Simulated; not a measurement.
A plane-wave DFT run (scalar-relativistic PAW potentials unless the input names others): input and command.

```yaml
crystal:
  lattice:
    - [0.0, 2.7167570807, 2.7167570807]
    - [2.7167570807, 0.0, 2.7167570807]
    - [2.7167570807, 2.7167570807, 0.0]
  atoms:
    - { symbol: Si, position: [0.75, 0.75, 0.75] }
    - { symbol: Si, position: [0.5, 0.5, 0.5] }
basis:
  ecutwfc: 420
kpoints:
  mp_grid: { grid: [10, 10, 10] }
hamiltonian:
  xc: pbesol
scf:
  occupations: { method: gaussian, width: 0.02 }
  mixing: { algorithm: anderson, beta: 0.005, ndim: 1 }
  max_iter: 60
output:
  forces: true
  eigenvalues: true
  stress: true
```

```bash
dft run input.yaml --threads 1 --pin off --max-ram 2560MiB --backend cpu --events-out ev --progress --plain --runs-dir out
```

Abridged log:
```
Basis set: ecut = 420 eV, 749 PW (Γ), exchange–correlation on 54×54×54 points (8 copies of the dense FFT grid, shifted against one another)
Bands: 8, of which v1, the nominal top of the filled ones, is band 4 counted from 1 (3 counted from 0)
Symmetry: 48 space group operations
k-points: 47 of 1000
SCF iter   1: F=—  HF=-1242.984753 eV  |F-HF|=—  |Δ(HF+E_count)|=         —  Δρ=2.91e-3  dr2=3.80e-3  ethr=1.77e-3  ⟨swp⟩=6.1  Hψ=3404  notcnv=0
SCF iter   2: F=—  HF=-1242.985029 eV  |F-HF|=—  |Δ(HF+E_count)|=   2.76e-4  Δρ=2.78e-3  dr2=3.54e-3  ethr=4.75e-5  ⟨swp⟩=1.3  Hψ=780  notcnv=0
SCF iter   3: F=—  HF=-1242.985031 eV  |F-HF|=—  |Δ(HF+E_count)|=   1.79e-6  Δρ=2.76e-3  dr2=3.49e-3  ethr=4.42e-5  ⟨swp⟩=1.0  Hψ=376  notcnv=0
SCF iter   4: F=—  HF=-1242.985024 eV  |F-HF|=—  |Δ(HF+E_count)|=   6.35e-6  Δρ=2.74e-3  dr2=3.45e-3  ethr=4.36e-5  ⟨swp⟩=1.0  Hψ=376  notcnv=0
SCF iter   5: F=—  HF=-1242.985017 eV  |F-HF|=—  |Δ(HF+E_count)|=   6.74e-6  Δρ=2.73e-3  dr2=3.42e-3  ethr=4.31e-5  ⟨swp⟩=1.0  Hψ=376  notcnv=0
SCF iter   6: F=—  HF=-1242.985011 eV  |F-HF|=—  |Δ(HF+E_count)|=   6.55e-6  Δρ=2.72e-3  dr2=3.39e-3  ethr=4.28e-5  ⟨swp⟩=1.0  Hψ=376  notcnv=0
SCF iter   7: F=—  HF=-1242.985005 eV  |F-HF|=—  |Δ(HF+E_count)|=   5.95e-6  Δρ=2.71e-3  dr2=3.36e-3  ethr=4.24e-5  ⟨swp⟩=1.0  Hψ=376  notcnv=0
SCF iter   8: F=—  HF=-1242.984999 eV  |F-HF|=—  |Δ(HF+E_count)|=   6.32e-6  Δρ=2.69e-3  dr2=3.34e-3  ethr=4.20e-5  ⟨swp⟩=1.0  Hψ=376  notcnv=0
   ...
SCF iter  28: F=—  HF=-1242.984888 eV  |F-HF|=—  |Δ(HF+E_count)|=   5.39e-6  Δρ=2.47e-3  dr2=2.82e-3  ethr=3.55e-5  ⟨swp⟩=1.0  Hψ=376  notcnv=0
SCF iter  29: F=—  HF=-1242.984883 eV  |F-HF|=—  |Δ(HF+E_count)|=   5.36e-6  Δρ=2.46e-3  dr2=2.80e-3  ethr=3.52e-5  ⟨swp⟩=1.0  Hψ=376  notcnv=0
SCF iter  30: F=—  HF=-1242.984877 eV  |F-HF|=—  |Δ(HF+E_count)|=   5.62e-6  Δρ=2.44e-3  dr2=2.77e-3  ethr=3.49e-5  ⟨swp⟩=1.0  Hψ=376  notcnv=0
SCF iter  31: F=—  HF=-1242.984858 eV  |F-HF|=—  |Δ(HF+E_count)|=   1.90e-5  Δρ=2.43e-3  dr2=2.75e-3  ethr=1.25e-5  ⟨swp⟩=1.0  Hψ=940  notcnv=0
Mixer restart at iter 31: flushing history
iteration 31: the SCF's residuals had fallen too slowly under its mixing. It goes on by minimising its free energy, and can end on another state than longer mixing would; under `scf.algorithm: density_mixing` no SCF does so, but by `scf.convergence.dm_fallback`
SCF iter  32: F=—  HF=-1242.984348 eV  |F-HF|=—  |Δ(HF+E_count)|=   5.10e-4  Δρ=3.82e-4  dr2=7.72e-5  ethr=1.25e-5  ⟨swp⟩=2.5  Hψ=4681  notcnv=0
SCF iter  33: F=—  HF=-1242.984318 eV  |F-HF|=—  |Δ(HF+E_count)|=   3.10e-5  Δρ=1.88e-5  dr2=7.68e-8  ethr=1.25e-9  ⟨swp⟩=5.1  Hψ=2287  notcnv=0
SCF iter  34: F=-1242.984318 eV  HF=-1242.984318 eV  |F-HF|=6.34e-11  |Δ(HF+E_count)|=   5.69e-8  Δρ=9.84e-7  dr2=2.58e-10  ethr=9.60e-10  ⟨swp⟩=2.4  Hψ=1305  notcnv=0
SCF iter  35: F=-1242.984318 eV  HF=-1242.984318 eV  |F-HF|=6.46e-11  |Δ(HF+E_count)|=  2.73e-12  Δρ=9.86e-7  dr2=2.59e-10  ethr=3.23e-12  ⟨swp⟩=1.2  Hψ=1325  notcnv=0
SCF 1 converged in 35 iterations: F = -1242.984318 eV  dr2 = 2.59e-10
SCF converged after 35 iterations
Free energy (F): -1242.984318 eV
Harris-Foulkes:  -1242.984318 eV  (|F-HF|=6.46e-11)
Internal energy: -1242.984318 eV  (E = F + TS)
E sigma→0 (E₀):  -1242.984318 eV
Fermi energy:    6.402352 eV
--- Forces (eV/Å), atoms counted from 1 ---
  atom   1  Si     0.00000000     0.00000000     0.00000000
  atom   2  Si     0.00000000     0.00000000     0.00000000
--- Stress (GPa, compression-positive) ---
        0.008102       0.000000       0.000000
        0.000000       0.008102       0.000000
        0.000000       0.000000       0.008102
  P = ⅓ Tr σ = 0.0081 GPa (0.081 kbar)
```

One setting here is unusual or wrong in general: mixing far too weak (scf.mixing: not typed → {"algorithm": "anderson", "beta": 0.005, "ndim": 1}). For this cell it did little harm to the result: the run converged in 35 SCF iterations with an energy at zero smearing within 0.01 meV/atom of the reference's, pressure 0.01 GPa, largest force 0.000 eV/Å, gap on the mesh 0.47 eV. A reference run on usual settings, whose relaxation ended at this geometry, converged, and the end of its own relaxation has pressure 0.01 GPa, largest force 0.000 eV/Å, gap on the mesh 0.47 eV.

Time: 3.7 s on 1 thread of Arm Neoverse V2, on a shared host, peak memory 0.28 GiB.